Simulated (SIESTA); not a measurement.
**MgTe under changes of volume**

One of the cells (26.262 Å³/atom); the others are scaled copies at fixed shape and fractional positions:

```
Te Mg
1.0
     0.00000    2.97240    2.97240
     2.97240    0.00000    2.97240
     2.97240    2.97240    0.00000
Te Mg
1 1
Direct
  0.50000 0.50000 0.50000
  0.00000 0.00000 0.00000
```

The cell comes from a database or a generator and needn't be the stable form of this composition.

* Program: SIESTA 5.4.2
* Functional: LDA
* Potentials or basis: PseudoDojo 0.4 standard (LDA files)
* Basis: DZP (energy shift 0.003 Ry; two zetas on semicore shells)
* Grid cutoff: 800 Ry
* Energy shift: 0.003 Ry
* k mesh: 8 × 8 × 8
* Occupations: fermi-dirac, width 0.05 eV
* Spin: no spin polarisation

```tsv
volume (Å³/atom)	energy over the lowest point (meV/atom)	pressure (GPa)	gap on the mesh (eV)
24.686	6.10	2.2	0.27
25.211	1.07	0.9	0.27
25.736	0.00	-0.2	0.26
26.262	2.48	-1.2	0.25
26.787	8.12	-2.2	0.25
27.312	16.58	-3.0	0.24
27.837	?	?	?
```

Problem. What does the run at 27.837 Å³/atom give?

Solution. Energy over the lowest point 27.61 meV/atom; pressure -3.7 GPa; gap on the mesh 0.23 eV.

Worked out: A Birch-Murnaghan fit of order 3 (a polynomial in V^(-2/3)) to the other rows has its minimum at 25.62 Å³/atom with B0 = V·E''(V) = 54 GPa and B' = 4.5. It gives 27.56 meV/atom at 27.837 Å³/atom, against the run's 27.61, and -dE/dV = -3.7 GPa, against -3.7. A straight line through the other rows of the gap, of slope -0.311 eV per unit of ln V, extrapolates to 0.24 eV, against the run's 0.23.

Energies are extrapolated to zero smearing.

Caveats: spin-orbit coupling is left out, which moves the levels of the heavy elements; the basis of atomic orbitals isn't converged, which shifts pressures, moduli and gaps.

A mesh can miss the band edges.

Run times: 7 timed runs behind this (LDA single point; inputs of 2 atoms) took 23 to 27 s of wall time each (median 25 s), on one thread of Arm Neoverse V1. Launch command of the longest: `siesta MgTe.fdf > MgTe.out 2>&1`. The hosts were shared with other jobs, which can slow a run.
